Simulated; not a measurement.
CsLuS2 (R-3m) from a database of computed structures, relaxed with r2SCAN. It is trigonal, R-3m (No. 166); conventional cell a = 3.999 Å, c = 24.101 Å, 27.81 Å³ an atom. Cs is surrounded by 6 S at 3.46 Å; Lu is surrounded by 6 S at 2.72 Å; S is surrounded by 3 Lu at 2.72 Å and 3 Cs at 3.46 Å.

```
CELL_PARAMETERS angstrom
1.99934 1.15432 8.03354
-1.99934 1.15432 8.03354
0.00000 -2.30864 8.03354
ATOMIC_POSITIONS crystal
Cs 0.00000 0.00000 0.00000
Lu 0.50000 0.50000 0.50000
S 0.77378 0.77378 0.77378
S 0.22622 0.22622 0.22622
```

The questions ask for values computed with a plane-wave code on this geometry. Non-magnetic throughout; all numbers are computed.

Given (8×8×8 mesh): With PBE the valence top lies at Γ and the conduction bottom at F, 2.06 eV higher; the smallest vertical gap, at F, is 2.76 eV.

Problem. What does LDA give for the gap (8×8×8 mesh)?

Solution. LDA gives an indirect gap of 1.83 eV, from Γ to F; the least direct gap is 2.48 eV at Γ. The gap differs by -0.23 eV from PBE's.

Problem. What does PBE+SOC give for the gap (8×8×8 mesh)?

Solution. The PBE+SOC gap is indirect, 2.00 eV (Γ to F), below the direct gap of 2.70 eV at F. The gap differs by -0.06 eV from PBE's.

Problem. How does the gap change from PBE to r2SCAN (8×8×8)?

Solution. With r2SCAN the valence top lies at Γ and the conduction bottom at F, 2.43 eV higher; the smallest vertical gap, at F, is 3.14 eV. The gap differs by +0.37 eV from PBE's.

Problem. What do these levels agree on?

Solution. Spin-orbit coupling moves the least or the direct gap by up to 0.06 eV, so it is at the margin where a tenth of an eV counts. All these functionals give a gap of the same kind, indirect.

Only the levels marked +SOC include spin-orbit coupling.

Cost: 6 timed runs behind this (inputs of 4 atoms) took 17 s to 1.7 min of wall time each (median 29 s), on 2 threads of Arm Neoverse N1. Of these: LDA single point, 17 s; PBE band structure, 19 s; PBE relaxation, 26 s; r2SCAN single point, 32 s; r2SCAN relaxation, 64 s. Launch command: `dft run input.yaml --threads 2 --pin off --max-ram 2211MiB --backend cpu --events-out ev --progress --plain --runs-dir out`. The times give a sense of scale, and aren't a controlled comparison. The hosts were shared with other jobs. The program was a development build.
